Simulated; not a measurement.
A series in volume per atom on BiF3

Results calculated with an electronic-structure code, not measured. Periodic Kohn-Sham DFT of a crystal at fixed atoms; pressure and stress are positive in compression; the energy is the free energy less that of spherical unpolarised free atoms; site moments are those in the method's own spheres, positive along +z.

Cell of the first row (space group Fm-3m, No. 225):
```
BiF3
1.0
      0.0000     2.8336     2.8336
      2.8336     0.0000     2.8336
      2.8336     2.8336     0.0000
Bi F
1 3
Direct
  0.00000 0.00000 0.00000
  0.50000 0.50000 0.50000
  0.25000 0.25000 0.25000
  0.75000 0.75000 0.75000
```

Settings of every row: method frozen-core PAW; functional LDA; relativity scalar; k mesh 8x8x8; filling fermi-dirac; smearing width 0.01 eV; wave cutoff 420 eV; paw set soft_2.

Atom start moment: 0 on all atoms.

Limits: PAW files made with PBE; no spin-orbit coupling on heavy atoms.

| row | volume per atom (Å³) | pressure (GPa) |
| --- | --- | --- |
| 1 | 11.376 | -3.515 |
| 2 | 11.618 | -6.428 |
| 3 | 11.86 | -9.005 |
| 4 | 11.981 | -10.173 |
| 5 | 12.102 | -11.272 |
| 6 | 12.223 | -12.306 |
| 7 | 12.344 | ? |
| 8 | 12.586 | -15.04 |
| 9 | 12.828 | -16.588 |

Question: what pressure should row 7 give?

Worked fit of pressure. Take u = (V_r/V)^(2/3) − 1 with V_r = 12.041 Å³ an atom, which is twice the finite (Eulerian) strain; such expansions in the strain, on which the Birch-Murnaghan equation of state is built, carry the rest volume and the bulk modulus. The shown rows have u = 0.0386, 0.02413, 0.01015, 0.00334, -0.00336, -0.00995, -0.02908, -0.04133. Least squares give pressure = −10.7281 + 164.199 × u + 565.49 × u² + 566 × u³ GPa; a parabola predicts inner rows, each left out in turn, worse (root mean square 0.0087 against 0.0021 GPa). The rows lie off it by 0.000, 0.001, -0.002, 0.000, 0.001, 0.000, -0.001, 0.000. The withheld row has u = -0.01643, so the fit gives −10.7281 + 164.199 × (-0.01643) + 565.49 × (-0.01643)² + 566 × (-0.01643)³ = -13.276 GPa.

The calculation gave -13.275 GPa. The fit lies 0.001 GPa (0.0076 % of the column's range) below it, one unit of the last digit.

Cost: 9 timed runs behind this (inputs of 4 atoms) needed 3.1 to 25 s of wall time each (median 3.6 s), on one thread of Arm Neoverse V1 or Arm Neoverse V2. Launch command: `dft run input.yaml --threads 1 --pin off --max-ram 4096MiB --backend cpu --events-out ev --progress --plain --runs-dir out`. The hosts were shared, and the program was a development build.
